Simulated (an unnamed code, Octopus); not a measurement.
Given: the input of a run of the unnamed code on VRu.

Contents of input.yaml:

```yaml
crystal:
  lattice:
    - [2.99, 0.0, 0.0]
    - [0.0, 2.99, 0.0]
    - [0.0, 0.0, 2.99]
  atoms:
    - { symbol: Ru, position: [0.0, 0.0, 0.0], spin: 1.0 }
    - { symbol: V, position: [0.5, 0.5, 0.5], spin: 2.0 }
kpoints:
  mp_grid: { grid: [9, 9, 9] }
scf:
  occupations: { method: fermi_dirac, width: 0.05 }
hamiltonian:
  xc: pbesol
  pseudopotentials: { kind: all_electron, lapw: { basis_error: 0.001 } }
magnetization:
  spin_polarized: true
output:
  forces: true
  stress: true
  eigenvalues: true
  populations: true
```

Potentials or basis: all-electron LAPW, scalar-relativistic.

Launch:

```bash
$ dft run input.yaml --threads 2 --pin off --max-ram 6144MiB --backend cpu --events-out ev --progress --plain --runs-dir out
```

Translate it to Octopus 16.4. Potentials or basis there: pseudodojo_pbesol (PseudoDojo 0.4, PBEsol).

As run (cutoffs and basis follow the program's own potentials, and thresholds, step limits or extra output files can differ):

Contents of inp:

```
CalculationMode = gs
UnitsOutput = eV_Angstrom
PeriodicDimensions = 3
ExperimentalFeatures = yes
PseudopotentialSet = pseudodojo_pbesol
%LatticeParameters
 1*angstrom | 1*angstrom | 1*angstrom
%
%LatticeVectors
 2.99 | 0 | 0
 0 | 2.99 | 0
 0 | 0 | 2.99
%
%ReducedCoordinates
 "Ru" | 0 | 0 | 0
 "V" | 0.5 | 0.5 | 0.5
%
%Spacing
 0.11500000*angstrom | 0.11500000*angstrom | 0.11500000*angstrom
%
DerivativesOrder = 8
%KPointsGrid
 9 | 9 | 9
%
KPointsUseSymmetries = yes
XCFunctional = gga_x_pbe_sol + gga_c_pbe_sol
SpinComponents = polarized
KPointsUseTimeReversal = no
GuessMagnetDensity = user_defined
%AtomsMagnetDirection
 1.0
 2.0
%
SmearingFunction = fermi_dirac
Smearing = 0.05*eV
ExtraStates = 12
Eigensolver = chebyshev_filter
ConvRelDens = 3e-7
MaximumIter = 120
```

Potentials or basis: pseudodojo_pbesol (PseudoDojo 0.4, PBEsol).

Launch:

```bash
$ OMP_NUM_THREADS=1 octopus > out.log
```

Both were run:

|  | unnamed code | Octopus |
| --- | --- | --- |
| Net moment | 0.41 μB per cell | 0.60 μB per cell |

Where the unnamed code's input types no cutoff or centring, it takes its own default and a Γ-centred mesh.

The magnetic state is the one that the start led to; the real crystal's order can differ.

Wall-clock times with 2 atoms in the input: PBEsol single point in the unnamed code, 17 s on 2 threads of Arm Neoverse V1. The hosts were shared, so the times are rough. The unnamed code was a development build.
